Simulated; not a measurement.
## Al2O3: dependence on the functional

Method: plane-wave DFT with PAW. The atoms stay where they are, in a cell that isn't relaxed at these levels; pressure is positive in compression.

```xyz
5
Lattice="1.5008 0.8665 5.7667 -1.5008 0.8665 5.7667 0.0000 -1.7330 5.7667" Properties=species:S:1:pos:R:3 pbc="T T T"
Al    0.0000    0.0000   13.9623
Al    0.0000    0.0000    5.3066
O     0.0000    0.0000   16.8128
O     0.0000    0.0000    7.2293
O     0.0000    0.0000    3.3475
```

| Item | Value |
| --- | --- |
| occupation rule | Gaussian smearing, 0.02 eV |
| spin treatment | unpolarised |

```csv
functional,mesh,cutoff (eV),gap on mesh (eV),P (GPa),largest force (eV/Å)
PBE,12×12×12,420,4.30,7.7,0.078
r2SCAN,12×12×12,500,5.09,0.7,0.023
```

(1) What do the runs give for LDA, PBEsol?

Results:

(1) They give:

| functional | mesh | cutoff (eV) | gap on mesh (eV) | P (GPa) | largest force (eV/Å) |
| --- | --- | --- | --- | --- | --- |
| LDA | 12×12×12 | 420 | 4.22 | -3.9 | 0.019 |
| PBEsol | 12×12×12 | 420 | 4.17 | 2.5 | 0.061 |

This form isn't the usual stable structure of the compound.

Wall-clock times with 5 atoms in the input: PBE single point, 6.6 s; PBEsol single point, 11 s; LDA single point, 22 s; r2SCAN single point, 29 s. They ran on one thread of AMD EPYC 9R45 (Zen 5) or Intel Xeon at 2.7 GHz. Each time covers all that its run computed. The hosts were shared, and the program was a development build.
